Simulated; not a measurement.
A plane-wave DFT run (scalar-relativistic PAW potentials unless the input names others): input and command.

```yaml
crystal:
  lattice:
    - [0.0, 5.4700937624, -5.4700937624]
    - [5.4700937624, 5.4700937624, 0.0]
    - [5.4700937624, 0.0, -5.4700937624]
  atoms:
    - { symbol: Si, position: [0.125, 0.125, 0.125] }
    - { symbol: Si, position: [0.125, 0.625, 0.125] }
    - { symbol: Si, position: [0.625, 0.125, 0.125] }
    - { symbol: Si, position: [0.625, 0.625, 0.125] }
    - { symbol: Si, position: [0.125, 0.125, 0.625] }
    - { symbol: Si, position: [0.125, 0.625, 0.625] }
    - { symbol: Si, position: [0.625, 0.125, 0.625] }
    - { symbol: Si, position: [0.625, 0.625, 0.625] }
    - { symbol: Si, position: [0.25, 0.75, 0.25] }
    - { symbol: Si, position: [0.25, 0.25, 0.25] }
    - { symbol: Si, position: [0.75, 0.75, 0.25] }
    - { symbol: Si, position: [0.75, 0.25, 0.25] }
    - { symbol: Si, position: [0.25, 0.75, 0.75] }
    - { symbol: Si, position: [0.25, 0.25, 0.75] }
    - { symbol: Si, position: [0.75, 0.75, 0.75] }
    - { symbol: Si, position: [0.75, 0.25, 0.75] }
basis:
  ecutwfc: 420
  xc_grid: 2
kpoints:
  mp_grid: { grid: [2, 2, 2], shift: [0.0, 0.0, 0.0] }
hamiltonian:
  xc: pbe
scf:
  max_iter: 60
output:
  forces: true
  eigenvalues: true
  stress: true
```

```bash
dft run input.yaml --threads 4 --pin off --max-ram 8192MiB --backend cpu --events-out ev --progress --plain --runs-dir out
```

What will the program do with this input?

The program refuses it, because of no occupation method (scf.occupations: {"method": "gaussian", "width": 0.01} → not typed). With the sound run's settings it is accepted.

Abridged log:
```
Error: YAML parse error: `scf.occupations.method` is required: fixed only where the cell keeps a band gap throughout the run, explicit beside scf.occupations.values (under evaluate: without them), else a smearing such as fermi_dirac (scf.occupations.width is optional; its entry in the input reference gives the default)
```